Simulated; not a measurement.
What DFT gives for CrCuO$_{2}$

```
Cu O Cr
1.0
     2.98705    0.00000    0.00000
    -1.49352    2.58686    0.00000
     0.00000    0.00000   11.45001
Cu O Cr
2 4 2
Direct
  0.33330 0.66670 0.25000
  0.66660 0.33330 0.75000
  0.33330 0.66670 0.08810
  0.66660 0.33330 0.58810
  0.33330 0.66670 0.41190
  0.66670 0.33340 0.91190
  0.00000 0.00000 0.00000
  0.00000 0.00000 0.50000
```

Level: r2SCAN, with U_eff = 5.57 eV on Cr d, U_eff = 6.22 eV on Cu d (all-electron-ortho-atomic projectors), collinear spin; 500 eV; 9×9×2 Γ-centred mesh; fermi-dirac occupations (width 0.1 eV); the program, fixed geometry.

Magnetic state (reached from a saved solution, and it need not be the lowest): Cr7 up, Cr8 down.

- Stress: The pressure is 3.0 GPa (compression positive), so with the atoms held at these fractions the cell would first expand.
- Moments: Cr7 +2.92, Cr8 -2.92 μB of spin moment in Bader basins; net size 0.00 μB a cell.
- Contacts: Cu–O at 1.85 Å: least valence density 0.80 e/Å³ and ELF 0.21 there. O–Cr at 2.00 Å: least valence density 0.57 e/Å³ and ELF 0.11 there. Both are smooth PAW fields, read partly inside the augmentation spheres.
- Band edges: Within 0.7 eV of the edges, the states project mainly on Cu d (55 %), O p (27 %) and Cu s (12 %) below the gap and on Cr d (47 %) and Cu s (15 %) above it.
- Electronic structure: The gap is 3.23 eV, indirect or between spins (the least direct gap found is 3.84 eV).

Origin: a database entry at a rescaled volume.

The run behind this (8 atoms in its input) needed 8.5 min on one thread (processor not recorded). The program was a development build.
